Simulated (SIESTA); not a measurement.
**TiTeSe: equation of state with LDA**

The system is TiTeSe.

```
CELL_PARAMETERS angstrom
3.68513 0.00000 0.00000
-1.84256 3.19141 0.00000
0.00000 0.00000 6.63475
ATOMIC_POSITIONS crystal
Te 0.66667 0.33333 0.25167
Se 0.33333 0.66667 0.76962
Ti 0.00000 0.00000 0.97872
```

The cell comes from a database or a generator and needn't be the stable form of this composition.

```
Program             : SIESTA 5.4.2
Task                : equation of state
Functional          : LDA
Potentials or basis : PseudoDojo 0.4 standard (LDA files)
Basis               : DZP (energy shift 0.003 Ry; two zetas on semicore shells)
Grid cutoff         : 800 Ry
Energy shift        : 0.003 Ry
k mesh              : 8 × 8 × 4
Occupations         : fermi-dirac, width 0.05 eV
Spin                : no spin polarisation
```

The equilibrium volume is 24.81 Å³/atom, the bulk modulus at fixed shape and positions is 80 GPa and the pressure derivative of the bulk modulus is 4.3.

Energy against volume, from the lowest point:
```
volume (Å³/atom)  energy (meV/atom)
          24.449               1.04
          24.970               0.00
          25.490               4.20
          26.010              13.09
          26.530              26.18
          27.050              43.03
          27.571              63.22
```

All runs of the series together: 9.4 min on 1 thread of Intel(R) Xeon(R) Platinum 8488C (Sapphire Rapids), on a shared host.

Caveat: the cell was scaled at fixed shape and fractional positions, which overstates the stiffness of a crystal with free parameters, most of all of layers and chains; the basis of atomic orbitals isn't converged, which shifts pressures, moduli and gaps. Spin-orbit coupling is left out, which matters for the levels of Te.
